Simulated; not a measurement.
**Cu: the effect of functional**

Crystal: Cu.

```
Cu
1.0
    -1.44279    1.44279    1.37608
     1.44279   -1.44279    1.37608
     1.44279    1.44279   -1.37608
Cu
1
Direct
  0.00000 0.00000 0.00000
```

This isn't the form of Cu at room conditions, which is fcc.

Alike in all runs:

```yaml
Program: an electronic-structure code
Task: band structure
Potentials_or_basis: all-electron LAPW, scalar-relativistic
Cutoff: 322 eV (chosen from the basis error)
Basis_error_allowed: 0.001 eV/atom
k_mesh: 13 × 13 × 13
Occupations: fermi-dirac, width 0.05 eV
Spin: no spin polarisation
```

| functional | pressure (GPa) |
| --- | --- |
| PBEsol | -1.4 |
| LDA | ? |
| r2SCAN | 0.2 |

Q: What does the run with functional LDA give?

A: Pressure -7.8 GPa.

Run times: 3 timed runs behind this took 4.9 to 5.7 s of wall time each, on one thread of AMD EPYC 9R45 (Zen 5). The hosts were shared, and the program was a development build.
